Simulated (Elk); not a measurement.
Where the states of NdAl lie

```
Nd Al
1.0
     3.73000    0.00000    0.00000
     0.00000    3.73000    0.00000
     0.00000    0.00000    3.73000
Nd Al
1 1
Direct
  0.50000 0.50000 0.50000
  0.00000 0.00000 0.00000
```

The cell is COD entry 9008801, as deposited and not checked against the literature; nothing was relaxed.

Where the f shell is localised, expect the real compound to differ from this run without U.

Runs of this kind can end on a higher state of the open shell or of the magnetic order, so this needn't be the ground state of the method.

No spin–orbit coupling, which matters for the heavy atoms here.

Theory: Elk 11.2.3 with local patches, DFT, PBE, all-electron APW+lo, Dirac cores, scalar-relativistic bands.

The runs use a Γ-centred 9×9×9 k mesh, Fermi–Dirac smearing of 0.0272 eV, R·Kmax = 8 on the mean sphere radius, lmax = 10, spin-polarised from start moments Nd1 up, ending with a cell moment of 3.83 μB; local orbitals for empty d or f shells were added to the species files; no run of a second program bears this one out, and levels, gaps and moments can depend on Elk's basis and start.

States per eV and cell, averaged over 0.6 eV, from -5.5 to 3.5 eV, with energies (bin centres) from the Fermi level; empty bins are left out. The partial columns, the largest 4 alone, are parts inside the muffin-tin spheres by angular momentum, or the part between the spheres (interstitial), summed over atoms of an element and both spins.

| E (eV) | spin-up | spin-down | Nd f | interstitial | Nd d | Al p |
| --- | --- | --- | --- | --- | --- | --- |
| -5.3 | 0.24 | 0.18 | 0.00 | 0.25 | 0.01 | 0.00 |
| -4.8 | 0.69 | 0.44 | 0.00 | 0.65 | 0.05 | 0.01 |
| -4.2 | 0.52 | 0.82 | 0.01 | 0.75 | 0.10 | 0.01 |
| -3.6 | 0.08 | 0.15 | 0.00 | 0.12 | 0.02 | 0.01 |
| -3.0 | 0.06 | 0.03 | 0.00 | 0.06 | 0.01 | 0.01 |
| -2.4 | 0.25 | 0.09 | 0.00 | 0.22 | 0.03 | 0.04 |
| -1.9 | 0.89 | 0.40 | 0.03 | 0.81 | 0.18 | 0.17 |
| -1.3 | 0.86 | 0.99 | 0.08 | 1.13 | 0.26 | 0.24 |
| -0.7 | 1.85 | 0.69 | 0.99 | 0.97 | 0.27 | 0.20 |
| -0.1 | 6.01 | 0.82 | 5.18 | 1.05 | 0.34 | 0.17 |
| 0.5 | 2.64 | 0.52 | 2.25 | 0.53 | 0.27 | 0.06 |
| 1.0 | 4.02 | 0.59 | 3.11 | 0.81 | 0.45 | 0.13 |
| 1.6 | 1.43 | 2.37 | 1.17 | 1.35 | 0.89 | 0.26 |
| 2.2 | 0.84 | 6.46 | 5.35 | 1.05 | 0.58 | 0.18 |
| 2.8 | 1.01 | 4.48 | 3.87 | 0.80 | 0.65 | 0.06 |
| 3.3 | 0.63 | 1.94 | 1.08 | 0.67 | 0.64 | 0.06 |

**Question.** Which of the resolved shells contributes most within 0.3 eV of the Fermi level?

**Answer.** Nd f, with 75 % of all states there; Nd d follows with 6 %.

**Question.** Where is the centre of the filled Nd f states between -15 eV and the top of the filled states?

**Answer.** -0.34 eV from the Fermi level.

Timing: the Elk run behind this (2 atoms in its input) took 2.7 min on one thread of Intel Xeon Platinum 8559C (Emerald Rapids). Launch command: `OMP_NUM_THREADS=1 elk`. The host was shared, so the time is rough.
